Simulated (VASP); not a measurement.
CaGaSiH:

```
Ca Ga Si H
1.0
     4.09110    0.00000    0.00000
    -2.04555    3.54300    0.00000
     0.00000    0.00000    4.76280
Ca Ga Si H
1 1 1 1
Direct
  0.33333 0.66667 0.00000
  0.00000 0.00000 0.55680
  0.66667 0.33333 0.43370
  0.00000 0.00000 0.92500
```

Base run:

```yaml
Program: VASP 6.6.1
Functional: LDA
Potentials_or_basis: VASP PAW LDA potentials, release 64 (Ca_sv, Ga_d, Si, H)
Cutoff: 520 eV
k_mesh: 12 × 12 × 8
Occupations: gaussian, width 0.03 eV
Spin: no spin polarisation
```

Its results: band gap on the k mesh 0.11 eV, indirect (least direct gap 1.25 eV); pressure -4.3 GPa; largest force 0.039 eV/Å.

Q: The run is repeated on the same cell with these changes: k mesh from 12 × 12 × 8 to 9 × 9 × 8; further incar settings from ALGO = Fast; EDIFF = 1e-06; NBANDS = 22 to ALGO = Fast; EDIFF = 1e-07; NBANDS = 22. What comes out?

A: Band gap on the k mesh 0.16 eV, indirect (least direct gap 1.25 eV); pressure -4.3 GPa; largest force 0.039 eV/Å.

Caveats: an odd mesh through Γ misses points on the zone boundary, where band edges often lie (some runs).

Of two timed runs behind this (LDA single point; inputs of 4 atoms), the shorter took 2.7 min of wall time and the longer 3.4 min, on one MPI rank of Intel Xeon Platinum 8488C (Sapphire Rapids). Launch command: `mpirun -np 1 vasp_std > vasp.out`. The hosts were shared with other jobs, which can slow a run.
